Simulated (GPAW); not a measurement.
## CsAu and the effect of the Hubbard U on Au d

```cif
data_structure
_symmetry_space_group_name_H-M 'Pm-3m'
_symmetry_Int_Tables_number 221
_cell_length_a 4.2580
_cell_length_b 4.2580
_cell_length_c 4.2580
_cell_angle_alpha 90.000
_cell_angle_beta 90.000
_cell_angle_gamma 90.000
_cell_volume 77.20
loop_
_atom_site_label
_atom_site_type_symbol
_atom_site_symmetry_multiplicity
_atom_site_Wyckoff_symbol
_atom_site_fract_x
_atom_site_fract_y
_atom_site_fract_z
_atom_site_occupancy
Au1 Au 1 a 0.00000 0.00000 0.00000 1
Cs1 Cs 1 b 0.50000 0.50000 0.50000 1
```

Kept alike: task band structure; functional PBEsol; k mesh 6 × 6 × 6; occupations fermi-dirac, width 0.05 eV; no spin polarisation. Program: GPAW, PAW data sets generated for this functional, cutoff 600 eV. The mesh is that of the run's cell of 2 atoms. No spin-orbit coupling.

| Hubbard U on Au d, U (eV) | band gap (eV) | pressure (GPa) |
| --- | --- | --- |
| 0 | 0.829 | -0.73 |
| 1 | 0.748 | -0.65 |
| 2 | 0.668 | -0.56 |
| 3 | 0.589 | -0.48 |
| 4 | ? | ? |
| 6 | 0.364 | -0.23 |
| 8 | 0.224 | -0.07 |

Pressure is positive in compression; the values hold the error of the finite cutoff, so their zero can differ a little from the energy's minimum. U acts here on a shell without spin polarisation. How U acts hangs on the program's projectors. Gaps are the smaller of the mesh's and the band path's.

**Question.** Fit the rows shown and predict the run at 4 eV.

**Answer.** A least-squares line through the rows shown is band gap = -0.07563 U + 0.8224 (largest miss 0.0066); at U = 4 it gives 0.520 eV. A least-squares line through the rows shown is pressure = 0.0827 U - 0.729 (largest miss 0.004); at U = 4 it gives -0.40 GPa. The run gave: band gap 0.512 eV; pressure -0.39 GPa.

Wall times with 2 atoms in the input: PBEsol+U band structure (6 runs), 89 to 95 s each; PBEsol band structure, 92 s. They ran on one thread of Arm Neoverse V1. This isn't a like-for-like benchmark. The hosts were shared with other jobs, which can slow a run.
